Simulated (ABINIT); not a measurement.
Set up this calculation in ABINIT 10.8.3 (patched build), as the native input.

```
Task                : single point
Functional          : RPBE
Potentials or basis : JTH PAW PBE v2.0
Cutoff              : 844 eV
k mesh              : 10 × 10 × 10
Occupations         : fermi-dirac, width 0.05 eV
Spin                : no spin polarisation
Fine-grid cutoff    : 1442.2 eV
```

The system is LuN.

```
Lu N
1.0
     0.00000    2.38300    2.38300
     2.38300    0.00000    2.38300
     2.38300    2.38300    0.00000
Lu N
1 1
Direct
  0.00000 0.00000 0.00000
  0.50000 0.50000 0.50000
```

One way to write it, as run:

run.abi

```
# Pseudopotentials
pp_dirpath "./"
pseudos "Lu.GGA_PBE-JTH.xml, N.GGA_PBE-JTH.xml"

# Structure
acell 3*1.0 Angstrom
rprim
     0.0000000000     2.3830000000     2.3830000000
     2.3830000000     0.0000000000     2.3830000000
     2.3830000000     2.3830000000     0.0000000000
ntypat 2
znucl 71 7
natom 2
typat 1 2
xcart
     0.0000000000     0.0000000000     0.0000000000
     4.5032173550     4.5032173550     4.5032173550

# Plane-wave basis
ecut 31.0
pawecutdg 53.0
pawxcdev 0

# k points
kptopt 1
ngkpt 10 10 10
nshiftk 1
shiftk 0.0 0.0 0.0

# Exchange and correlation
ixc 15

# Bands and occupations
nband 19
occopt 3
tsmear 0.05 eV

# SCF cycle
nstep 100
tolvrs 1.0e-9

# Output
iomode 3
prtwf 0
prtden 0
prteig 0
prtebands 0
enunit 1
```

Potentials or basis: JTH PAW PBE v2.0.

Run with:

```console
$ abinit run.abi > log 2>&1
```

Results of the run:

The pressure is 6.6 GPa, the band gap on the k mesh is none (metal or under the smearing width) and the valence electrons inside the program's atomic spheres are Lu 22.84; N 2.49.

Caveat: the PAW data sets were made with another functional, which shifts forces and pressure a little.

It took 2.1 min on 1 thread of Intel(R) Xeon(R) Platinum 8488C (Sapphire Rapids) (shared host), peak memory 0.19 GiB.
